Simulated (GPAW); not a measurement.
Crystal: Ru.

```
Ru
1.0
     2.70580    0.00000    0.00000
    -1.35290    2.34329    0.00000
     0.00000    0.00000    4.28190
Ru
2
Direct
  0.66667 0.33333 0.75000
  0.33333 0.66667 0.25000
```

| Item | Value |
| --- | --- |
| Program | GPAW 26.7.0 |
| Task | relaxation of cell and atoms |
| Functional | revPBE |
| Potentials or basis | the program's PAW data sets (release 1.2.1) made for this functional |
| Cutoff | 600 eV |
| Basis | pw |
| k mesh | 8 × 8 × 5 |
| Occupations | fermi-dirac, width 0.05 eV |
| Spin | no spin polarisation |

At the start: pressure 6.8 GPa; volume 13.57 Å³/atom.

Task: Where does the relaxation end?

Result: Over 5 steps the energy falls by 6.6 meV/atom and the volume is 13.87 Å³/atom (+2.2 %); space group P6_3/mmc (No. 194, to 0.05 Å).

The path:
```tsv
step	energy change (eV)	largest force (eV/Å)	pressure (GPa)	volume (Å³)
1	0.0000	0.0000	6.76	27.15
2	-0.0105	0.0001	2.82	27.48
3	-0.0131	0.0000	0.08	27.73
4	-0.0132	0.0000	-0.02	27.74
5	-0.0132	0.0000	-0.05	27.75
```

Final structure:
```yaml
crystal:
  lattice:
    - [2.72723, 0.00000, 0.00000]
    - [-1.36362, 2.36185, 0.00000]
    - [0.00000, 0.00000, 4.30740]
  atoms:
    - { symbol: Ru, position: [0.66667, 0.33333, 0.75000] }
    - { symbol: Ru, position: [0.33333, 0.66667, 0.25000] }
```

Caveat: the real-space grid changes only in steps as the cell moves.

Run time: the revPBE cell relaxation behind this (2 atoms in its input) took 61 s of wall time on one thread of Arm Neoverse V2. The host was shared with other jobs, which can slow a run.
